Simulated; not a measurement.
A run of the program:

The input input.yaml:

```yaml
crystal:
  lattice:
    - [2.2472364816, 1.2974425876, 7.3318729608]
    - [-2.2472364816, 1.2974425876, 7.3318729608]
    - [0.0, -2.5948851752, 7.3318729608]
  atoms:
    - { symbol: Te, position: [0.37597073, 0.37597073, 0.37597073] }
    - { symbol: Cd, position: [0.50498037, 0.50498037, 0.50498037] }
    - { symbol: Cd, position: [0.99496363, 0.99496363, 0.99496363] }
    - { symbol: Se, position: [0.87408427, 0.87408427, 0.87408427] }
hamiltonian:
  xc: pbe
  pseudopotentials: { kind: paw }
kpoints:
  mp_grid: { grid: [7, 7, 7] }
scf:
  occupations: { method: fermi_dirac, width: 0.05 }
output:
  forces: true
  stress: true
  eigenvalues: true
```

Potentials or basis: built-in PAW.

Run with:

```console
$ dft run input.yaml --threads 2 --pin off --max-ram 5120MiB --backend cpu --events-out ev --progress --plain --runs-dir out
```

Hardware: 2 threads of Arm Neoverse V1, on a shared host.

**Question.** Estimate the wall time of this run.

**Answer.** Wall time 12 s on 2 threads of Arm Neoverse V1, with other jobs on the host, peak memory 0.49 GiB. Counts: scf iterations 7, plane waves 2479, k points 44, bands 44.
